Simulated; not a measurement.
Level of theory: DFT PBE, scalar-relativistic, plane waves, PAW.

Structure of Zr:

```xyz
2
Lattice="3.2336 0.0000 0.0000 -1.6168 2.8004 0.0000 0.0000 0.0000 5.1675" Properties=species:S:1:pos:R:3 pbc="T T T"
Zr    0.0000    1.8669    1.2919
Zr    1.6168    0.9335    3.8756
```

Plane waves to 420 eV, a k mesh through Γ of 18×18×8 on the computed 2-atom cell and Gaussian smearing (0.10 eV); no spin polarisation.

Levels along Γ–M–K–Γ–A–L–H–A | L–M | H–K, in eV from the Fermi level, sorted by energy at each point. Points in fractions of the primitive reciprocal vectors: Γ (0.000 0.000 0.000), M (0.500 0.000 0.000), K (0.333 0.333 0.000), A (0.000 0.000 0.500), L (0.500 0.000 0.500), H (0.333 0.333 0.500).
```csv
point,"k (1/Å, with 2π)",band 9,band 10,band 11,band 12,band 13,band 14,band 15
Γ,0.000,-5.65,-3.02,0.86,0.86,0.97,1.12,1.54
-,0.160,-5.50,-2.89,0.49,0.83,0.99,1.26,1.42
-,0.321,-5.09,-2.54,0.00,0.17,1.08,1.38,1.67
-,0.481,-4.48,-2.13,-0.56,-0.42,0.76,1.36,1.41
-,0.641,-3.77,-2.01,-1.22,-0.55,0.69,1.03,1.14
-,0.801,-3.12,-2.19,-1.72,-0.48,0.77,0.93,0.98
-,0.962,-2.72,-2.39,-2.03,-0.32,0.61,0.80,1.31
M,1.122,-2.55,-2.50,-2.14,-0.22,0.55,0.75,1.43
-,1.214,-2.50,-2.46,-2.13,-0.26,0.52,0.74,1.44
-,1.307,-2.36,-2.33,-2.12,-0.36,0.44,0.70,1.47
-,1.399,-2.14,-2.14,-2.10,-0.51,0.34,0.64,1.51
-,1.492,-2.08,-1.91,-1.86,-0.70,0.25,0.56,1.58
-,1.585,-2.08,-1.68,-1.59,-0.89,0.19,0.46,1.66
-,1.677,-2.08,-1.48,-1.37,-1.07,0.19,0.35,1.74
K,1.770,-2.08,-1.35,-1.35,-1.13,0.25,0.25,1.78
-,1.955,-2.04,-1.66,-1.26,-1.25,0.12,0.53,1.59
-,2.140,-2.27,-1.84,-1.37,-1.27,0.15,0.93,1.13
-,2.325,-3.19,-1.44,-1.43,-1.19,0.37,0.73,1.32
-,2.510,-4.12,-1.83,-0.82,-0.76,0.70,0.79,1.64
-,2.695,-4.92,-2.39,-0.18,-0.04,1.00,1.35,1.58
-,2.880,-5.46,-2.85,0.42,0.75,1.04,1.31,1.38
Γ,3.065,-5.65,-3.02,0.86,0.86,0.97,1.12,1.54
-,3.152,-5.60,-3.03,0.83,0.83,0.94,1.04,1.51
-,3.239,-5.48,-3.04,0.78,0.78,0.82,0.84,1.42
-,3.325,-5.27,-3.08,0.53,0.70,0.72,0.72,1.29
-,3.412,-5.00,-3.18,0.25,0.51,0.68,0.68,1.14
-,3.499,-4.67,-3.35,0.06,0.32,0.67,0.67,1.00
-,3.586,-4.32,-3.62,-0.02,0.15,0.70,0.70,0.87
A,3.673,-3.95,-3.95,0.02,0.02,0.77,0.77,0.77
-,3.833,-3.83,-3.83,-0.11,-0.11,0.74,0.74,0.88
-,3.993,-3.49,-3.49,-0.40,-0.40,0.61,0.61,1.17
-,4.154,-3.08,-3.08,-0.66,-0.66,0.45,0.45,1.57
-,4.314,-2.81,-2.81,-0.80,-0.80,0.49,0.49,1.94
-,4.474,-2.77,-2.77,-0.91,-0.91,0.90,0.90,2.14
-,4.634,-2.83,-2.83,-1.02,-1.02,1.40,1.40,2.20
L,4.795,-2.86,-2.86,-1.06,-1.06,1.61,1.61,2.20
-,4.887,-2.81,-2.81,-1.03,-1.03,1.38,1.38,2.33
-,4.980,-2.69,-2.69,-0.95,-0.95,0.96,0.96,2.42
-,5.072,-2.49,-2.49,-0.84,-0.84,0.52,0.52,2.37
-,5.165,-2.24,-2.24,-0.74,-0.74,0.14,0.14,2.23
-,5.257,-1.96,-1.96,-0.80,-0.80,-0.06,-0.06,2.10
-,5.350,-1.66,-1.66,-1.04,-1.04,-0.06,-0.06,2.03
H,5.442,-1.44,-1.44,-1.27,-1.27,-0.04,-0.04,2.02
-,5.627,-1.86,-1.86,-0.84,-0.84,-0.08,-0.08,1.93
-,5.812,-2.20,-2.20,-0.63,-0.63,-0.06,-0.06,1.78
-,5.998,-2.46,-2.46,-0.68,-0.68,0.02,0.02,1.84
-,6.183,-2.84,-2.84,-0.71,-0.71,0.23,0.23,1.74
-,6.368,-3.35,-3.35,-0.49,-0.49,0.53,0.53,1.30
-,6.553,-3.79,-3.79,-0.15,-0.15,0.72,0.72,0.91
A,6.738,-3.95,-3.95,0.02,0.02,0.77,0.77,0.77
L,6.738,-2.86,-2.86,-1.06,-1.06,1.61,1.61,2.20
-,6.825,-2.97,-2.71,-1.20,-0.94,1.34,1.78,1.83
-,6.912,-3.03,-2.56,-1.27,-0.91,1.14,1.42,1.91
-,6.998,-3.03,-2.48,-1.22,-1.04,1.09,1.11,1.82
-,7.085,-2.96,-2.47,-1.31,-1.01,0.87,1.17,1.58
-,7.172,-2.83,-2.51,-1.64,-0.71,0.69,1.25,1.29
-,7.259,-2.64,-2.54,-1.95,-0.39,0.59,0.93,1.39
M,7.346,-2.55,-2.50,-2.14,-0.22,0.55,0.75,1.43
H,7.346,-1.44,-1.44,-1.27,-1.27,-0.04,-0.04,2.02
-,7.433,-1.43,-1.43,-1.40,-1.18,-0.03,-0.03,1.84
-,7.519,-1.55,-1.42,-1.42,-1.13,0.00,0.00,1.75
-,7.606,-1.72,-1.40,-1.40,-1.11,0.05,0.05,1.72
-,7.693,-1.86,-1.38,-1.38,-1.11,0.11,0.11,1.73
-,7.780,-1.98,-1.36,-1.36,-1.12,0.18,0.18,1.75
-,7.867,-2.06,-1.35,-1.35,-1.13,0.23,0.23,1.77
K,7.954,-2.08,-1.35,-1.35,-1.13,0.25,0.25,1.78
```

Cost: 1 run of about 0.37 core-minutes, on Arm Neoverse V2 (shared hosts).